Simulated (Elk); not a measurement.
# Band structure of Tl

```xyz
1
Lattice="0.0000 2.4663 2.4663 2.4663 0.0000 2.4663 2.4663 2.4663 0.0000" Properties=species:S:1:pos:R:3 pbc="T T T"
Tl    0.0000    0.0000    0.0000
```

Structure from Materials Project entry mp-151 (possibly hypothetical), not relaxed further.

No spin–orbit coupling, which matters for the heavy atoms here.

Level of theory: DFT, PBE, all-electron APW+lo, Dirac cores, scalar-relativistic bands in Elk 11.2.3 with local patches.

Sampling and basis: a Γ-centred 12×12×12 k mesh, Fermi–Dirac smearing of 0.0544 eV, R·Kmax = 8 on the mean sphere radius, lmax = 10, no spin polarisation; no run of a second program bears this one out, and levels, gaps and moments can depend on Elk's basis and start.

Points in fractions of the reciprocal vectors of this cell: Γ (0, 0, 0), X (0.5, 0, 0.5), U (0.625, 0.25, 0.625), K (0.375, 0.375, 0.75), L (0.5, 0.5, 0.5), W (0.5, 0.25, 0.75). The path joins them by straight lines in the order Γ–X–U–K–Γ–L–W–X; legs that retrace an earlier one aren't tabulated. Energies are in eV from the Fermi level.

Task: Metal or insulator at this level of theory?

Result: No gap opens: metallic or semimetallic.

Task: Tabulate bands 6 to 12, counted from the lowest band of the run, along the path.

Result: 
```
k (1/Å)  point  band 6  band 7  band 8  band 9  band 10  band 11  band 12
   0.00      Γ  -11.45  -11.20  -11.20   -9.63    10.02    10.02    10.02
   0.18         -11.42  -11.22  -11.19   -9.49     9.22     9.37     9.37
   0.36         -11.36  -11.28  -11.17   -9.07     7.72     8.09     8.09
   0.55         -11.26  -11.26  -11.12   -8.36     5.95     6.79     6.79
   0.73         -11.15  -11.15  -11.08   -7.36     3.89     5.65     5.65
   0.91         -11.04  -11.04  -11.04   -6.11     1.71     4.78     4.78
   1.09         -11.01  -10.96  -10.96   -4.67    -0.35     4.24     4.24
   1.27      X  -11.00  -10.92  -10.92   -3.63    -1.60     4.05     4.05
   1.42         -11.02  -10.95  -10.93   -3.62    -1.47     3.23     4.17
   1.57         -11.05  -11.02  -10.96   -3.63    -1.09     1.83     4.52
   1.72      U  -11.13  -11.11  -11.00   -3.77    -0.48     0.66     5.10
   1.88         -11.20  -11.13  -10.98   -3.89    -0.35     0.75     4.55
   2.04         -11.30  -11.15  -10.97   -3.97    -0.42     1.33     3.60
   2.19         -11.30  -11.15  -10.97   -3.97    -0.42     1.33     3.60
   2.35         -11.20  -11.13  -10.98   -3.89    -0.35     0.75     4.55
   2.50      K  -11.13  -11.11  -11.00   -3.77    -0.48     0.66     5.10
   2.67         -11.25  -11.18  -11.05   -4.37     0.12     0.45     5.97
   2.84         -11.23  -11.20  -11.13   -5.42     0.49     1.61     7.04
   3.01         -11.26  -11.20  -11.13   -6.59     1.49     2.95     8.22
   3.18         -11.28  -11.27  -11.12   -7.66     2.94     4.45     9.37
   3.35         -11.34  -11.25  -11.15   -8.52     4.73     6.08    10.14
   3.52         -11.40  -11.23  -11.18   -9.14     6.75     7.78    10.27
   3.69         -11.43  -11.21  -11.20   -9.51     8.81     9.35    10.11
   3.86      Γ  -11.45  -11.20  -11.20   -9.63    10.02    10.02    10.02
   4.04         -11.43  -11.21  -11.21   -9.49     8.38     9.85     9.85
   4.22         -11.40  -11.20  -11.20   -9.05     5.66     9.42     9.42
   4.41         -11.39  -11.15  -11.15   -8.31     3.00     8.92     8.92
   4.59         -11.41  -11.07  -11.07   -7.29     0.56     8.46     8.46
   4.77         -11.43  -11.01  -11.01   -6.06    -1.52     8.14     8.14
   4.96      L  -11.44  -10.99  -10.99   -5.24    -2.63     8.02     8.02
   5.11         -11.42  -11.01  -10.99   -5.18    -2.51     7.08     7.70
   5.26         -11.35  -11.08  -10.99   -4.99    -2.15     5.37     6.70
   5.41         -11.26  -11.18  -11.00   -4.66    -1.59     3.64     5.38
   5.56         -11.27  -11.18  -10.98   -4.22    -0.85     2.11     4.04
   5.71         -11.35  -11.15  -10.95   -3.77    -0.02     0.97     2.84
   5.86      W  -11.39  -11.15  -10.93   -3.54     0.51     0.51     2.18
   6.02         -11.22  -11.12  -10.93   -3.56    -0.36     1.53     2.37
   6.18         -11.07  -11.06  -10.92   -3.59    -1.03     2.62     2.90
   6.34         -11.02  -10.97  -10.93   -3.62    -1.45     3.59     3.62
   6.50      X  -11.00  -10.92  -10.92   -3.63    -1.60     4.05     4.05
```

The Elk run behind this took 25 s on one thread (processor not recorded).
